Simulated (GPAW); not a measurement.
Crystal: SiC (Moissanite 3C).

```xyz
2
Lattice="0.0000 2.1790 2.1790 2.1790 0.0000 2.1790 2.1790 2.1790 0.0000" Properties=species:S:1:pos:R:3 pbc="T T T"
Si    0.0000    0.0000    0.0000
C     1.0895    1.0895    1.0895
```

Base run:

| Quantity | Value |
| --- | --- |
| Program | GPAW 26.7.0 |
| Functional | rSCAN |
| Potentials or basis | GPAW PAW data sets (gpaw-data 1.2.1) |
| Cutoff | 800 eV |
| Basis | pw |
| k mesh | 10 × 10 × 10 |
| Occupations | fermi-dirac, width 0.05 eV |
| Spin | no spin polarisation |

Its results: band gap on the k mesh 1.74 eV, indirect (least direct gap 5.07 eV).

Question: The run is repeated on the same cell with these changes: functional from rSCAN to BHandHLYP; cutoff from 800 eV to 600 eV; k mesh from 10 × 10 × 10 to 5 × 5 × 5. What comes out?

Answer: Band gap on the k mesh 5.59 eV, indirect (least direct gap 9.08 eV).

Several settings changed at once, so the effect can't be laid on one alone.

Caveats: some runs use coarse meshes; an odd mesh through Γ misses points on the zone boundary, where band edges often lie (some runs).

Wall times with 2 atoms in the input: rSCAN band structure, 1.7 min; BHandHLYP single point, 28 min. They ran on one thread of Arm Neoverse V1. This isn't a like-for-like benchmark. The hosts were shared with other jobs.
